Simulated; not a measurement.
**How much do the gradients of RbMgCl3 depend on the method?**

Cell: a Materials Project structure (computed, not necessarily an observed phase), taken as it stands.

```cif
data_RbMgCl3
_symmetry_space_group_name_H-M 'P6_3/mmc'
_symmetry_Int_Tables_number 194
_cell_length_a 7.0954
_cell_length_b 7.0954
_cell_length_c 11.8695
_cell_angle_alpha 90.000
_cell_angle_beta 90.000
_cell_angle_gamma 120.000
loop_
_atom_site_label
_atom_site_type_symbol
_atom_site_symmetry_multiplicity
_atom_site_Wyckoff_symbol
_atom_site_fract_x
_atom_site_fract_y
_atom_site_fract_z
Rb1 Rb 2 a 0.0000 0.0000 0.0000
Rb3 Rb 2 d 0.3333 0.6667 0.7500
Mg Mg 4 f 0.3333 0.6667 0.1182
Cl9 Cl 6 g 0.5000 0.0000 0.0000
Cl15 Cl 6 h 0.1741 0.3481 0.2500
```

One atom of each set is listed.

First run. Method: Kohn–Sham DFT, PBE, plane waves and PAW, scalar-relativistic, 420 eV cutoff, Γ-centred 5×5×3 k-points, Fermi–Dirac smearing 0.02 eV.

| site | V_zz (10²¹ V/m²) | η |
| --- | --- | --- |
| Rb1 | 0.86 | 0.00 |
| Rb3 | 0.78 | 0.00 |
| Mg | -0.14 | 0.00 |
| Cl9 | 8.68 | 0.07 |
| Cl15 | -5.10 | 0.11 |

Second run. The same atoms and settings, except that the functional is r2SCAN and the cutoff is 500 eV.

Task: What does the second run give?

Result: 

| site | V_zz | η | change of V_zz |
| --- | --- | --- | --- |
| Rb1 | 0.87 | 0.00 | +0.01 |
| Rb3 | 0.85 | 0.00 | +0.07 |
| Mg | -0.11 | 0.00 | +0.03 |
| Cl9 | 7.98 | 0.06 | -0.70 |
| Cl15 | -4.74 | 0.09 | +0.36 |

The largest change of V_zz is on Cl9, from 8.68 to 7.98. In per cent, |V_zz| changes by +1 to +8 on Rb, -8 to -7 on Cl (all sites that start above 0.5).

Without spin–orbit coupling (the program notes it for Rb) the gradients can shift by some per cent, and by up to a factor of two, as the program warns.

Run times: of two timed runs behind this (inputs of 20 atoms), the shorter needed 43 s of wall time and the longer 93 s, on one thread of Arm Neoverse V1. Launch command: `dft run input.yaml --threads 1 --pin off --max-ram 2560MiB --backend cpu --events-out ev --progress --plain --runs-dir out`. The hosts were shared with other jobs. The program was a development build.
